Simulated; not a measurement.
Runs of the program on ZrS. Symmetry: Fm-3m, No. 225, cubic system. Conventional cell: a = 5.250 Å, b = 5.250 Å, c = 5.250 Å, α = 90.00°, β = 90.00°, γ = 90.00°. Around Zr (site symmetry m-3m) lie 6 S at 2.62 Å. Around S (site symmetry m-3m) lie 6 Zr at 2.62 Å.

```tsv
task	level	spin	U	cell	cutoff (eV)	smearing	hubbard projectors	double counting	other keys	gap on the mesh (eV)	pressure (GPa)	V0 of scaled cells (Å³/atom)	B0 (GPa)
single point	PBE	off	-	atoms moved at random, drawn with an rms of 0.05 Å	420	fermi-dirac 0.05 eV	-	-	-	none	-1.3	-	-
equation of state	PBE	off	-	as given	420	fermi-dirac 0.05 eV	-	-	-	-	-	(a)	134
equation of state	r2SCAN+rVV10+U	off	Zr d U = 4.5 eV	as given	500	fermi-dirac 0.05 eV	all-electron-atomic	fll (the default)	-	-	-	17.65	(b)
electron localisation function	r2SCAN+D4	SOC, no magnetisation	-	as given	500	methfessel-paxton 0.01 eV	-	-	scf.lower_state_search = off; …	none	-3.0	-	-
single point	PBE	off	-	as given	420	fermi-dirac 0.05 eV	-	-	-	none	-1.7	-	-
```

Alike in all rows: potentials or basis built-in PAW; k mesh 9 × 9 × 9.

Q: Fill in the values left out.

A: (a) 17.86; (b) 125.

Caveats: the PAW data sets were made with another functional, which shifts forces and pressure a little (some runs); pairwise dispersion overbinds metals, which lowers pressure and volume (some runs); the PAW data sets come from PBE, with cores solved anew for the run's functional, which leaves a small shift of forces and pressure (some runs).

A k mesh can miss the band edges, and rows without SOC leave out spin-orbit coupling on Zr.

A gap of «none» marks a metal or a gap under the smearing width.

Time and hardware: 5 timed runs behind this (inputs of 2 atoms) took 2.1 to 33 s of wall time each (median 13 s), on one thread of Intel Xeon Platinum 8581C (Emerald Rapids) or Intel Xeon at 2.3 GHz. For example: PBE equation of state, 13 s; PBE single point (2 runs), 2.1 to 27 s each. This isn't a like-for-like benchmark. The hosts were shared, so the times are rough. The program was a development build.
